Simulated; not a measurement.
# GaAs under changes of volume

One of the cells (22.742 Å³/atom); the others are scaled copies at fixed shape and fractional positions:

```
As Ga
1.0
     3.99359    0.00000    0.00000
    -1.99680    3.45855    0.00000
     0.00000    0.00000    6.58611
As Ga
2 2
Cartesian
  1.9968 1.1529 5.7564
  0.0000 2.3057 2.4633
  1.9968 1.1529 3.2929
  0.0000 2.3057 6.5860
```

Measurements of this composition are mostly on another form, of space group No. 216.

| Item | Value |
| --- | --- |
| Program | unnamed code |
| Functional | LDA |
| Potentials or basis | built-in PAW |
| Cutoff | 420 eV (not typed: the program's choice for these potentials) |
| k mesh | 8 × 8 × 4 |
| Occupations | fermi-dirac, width 0.05 eV |
| Spin | no spin polarisation |

```tsv
volume (Å³/atom)	energy over the lowest point (meV/atom)	pressure (GPa)	gap on the mesh (eV)	largest force (eV/Å)
21.377	?	?	?	?
21.832	0.00	0.5	0.55	0.014
22.287	0.85	-1.0	0.39	0.007
22.742	5.74	-2.4	0.24	0.000
23.197	14.18	-3.5	0.10	0.004
23.652	25.69	-4.5	none	0.007
24.106	39.93	-5.5	none	0.011
```

Problem. What does the run at 21.377 Å³/atom give?

Solution. Energy over the lowest point 3.68 meV/atom; pressure 2.2 GPa; gap on the mesh 0.70 eV; largest force 0.022 eV/Å.

Worked out: A Birch-Murnaghan fit of order 3 (a polynomial in V^(-2/3)) to the other rows has its minimum at 21.97 Å³/atom with B0 = V·E''(V) = 75 GPa and B' = 5.2 at fixed shape and positions, which overstates the stiffness. It gives 3.73 meV/atom at 21.377 Å³/atom, against the run's 3.68, and -dE/dV = 2.2 GPa, against 2.2.

Energies are extrapolated to zero smearing.

Caveats: the PAW data sets come from PBE, with cores solved anew for the run's functional, which leaves a small shift of forces and pressure.

Spin-orbit coupling on As, Ga is left out.

A gap of «none» marks a metal or a gap under the smearing width.

Run times: 7 timed runs behind this (LDA single point; inputs of 4 atoms) took 4 to 5.4 s of wall time each (median 4.2 s), on one thread of Intel Xeon at 2.3 GHz. Launch command: `dft run input.yaml --threads 1 --pin off --max-ram 3584MiB --backend cpu --events-out ev --progress --plain --runs-dir out`. The hosts were shared with other jobs. The program was a development build.
